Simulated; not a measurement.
Convergence of Ga₂AsP with the k-point mesh

Level of theory: DFT r2SCAN, scalar-relativistic, plane waves, PAW.

```
CELL_PARAMETERS angstrom
1.96511 1.13456 6.41726
-1.96511 1.13456 6.41726
0.00000 -2.26911 6.41726
ATOMIC_POSITIONS crystal
Ga 0.99756 0.99756 0.99756
Ga 0.50249 0.50249 0.50249
P 0.62502 0.62502 0.62502
As 0.12493 0.12493 0.12493
```

```json
{"plane-wave cutoff": "500 eV", "occupation rule": "Gaussian smearing, 0.02 eV", "spin treatment": "unpolarised"}
```

The atoms are held and the k-point mesh is swept. Energies are extrapolated to zero smearing and count from the reference run, 18×18×18. The cell isn't necessarily relaxed at this level. The meshes are Γ-centred. Pressure is positive in compression.

Times are rough; the reference took 7.2 min on 1 thread of Intel(R) Xeon(R) Processor @ 2.50GHz (Skylake/Cascade Lake) (shared host), peak memory 1.6 GiB.

(1) One run gave ΔE = 4.32 meV/atom and P = 0.02 GPa. Which k-point mesh did it use, of 1×1×1, 3×3×3, 6×6×6, 12×12×12?

## Answers

(1) 6×6×6. All runs:

```tsv
mesh	ΔE (meV/atom)	P (GPa)	largest change of a force component (eV/Å)	gap on mesh (eV)	irreducible points	wall time (s)
1×1×1	4876	26.63	1.570	1.243	1	8.6
3×3×3	132	0.70	0.059	1.453	6	10
6×6×6	4.32	0.02	0.003	1.461	32	29
12×12×12	0.03	0.02	0.000	1.462	189	240
18×18×18	0.00	0.02	0.000	1.462	580	430
```